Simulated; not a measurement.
Input and command of a plane-wave DFT calculation:

```yaml
crystal:
  lattice:
    - [6.5886035087, -1.98, 0.0]
    - [6.5886035087, 1.98, 0.0]
    - [-1.9339234592, 0.0, 6.2998444468]
  atoms:
    - { symbol: Pd, position: [0.0, 0.0, 0.0] }
    - { symbol: Pd, position: [0.0, 0.0, 0.5] }
    - { symbol: Br, position: [0.973, 0.297, 0.3325] }
    - { symbol: Br, position: [0.703, 0.027, 0.1675] }
    - { symbol: Br, position: [0.027, 0.703, 0.6675] }
    - { symbol: Br, position: [0.297, 0.973, 0.8325] }
basis:
  ecutwfc: 420
kpoints:
  mp_grid: { grid: [10, 10, 6] }
hamiltonian:
  xc: pbe
  dispersion: d3bj
scf:
  occupations: { method: gaussian, width: 0.02 }
output:
  forces: true
  stress: true
  eigenvalues: true
relax:
  adjacent_minimum: "off"
  f_tol: 0.01
  max_steps: 40
```

```bash
dft run input.yaml --threads 1 --pin off --max-ram 2560MiB --backend cpu --events-out ev --progress --plain --runs-dir out
```

Processor: Arm Neoverse V1, 1 thread, on a host shared with other jobs.

How long does it run, and how much memory does it take?

About 3.8 min on 1 thread of Arm Neoverse V1, with other jobs on the host, peak memory 0.94 GiB. It solves 39 bands at 172 k points (the mesh reduced by the symmetry that the task leaves, which can be less than the crystal's) with about 3231 plane waves, in 23 SCF iterations over 4 ionic steps.
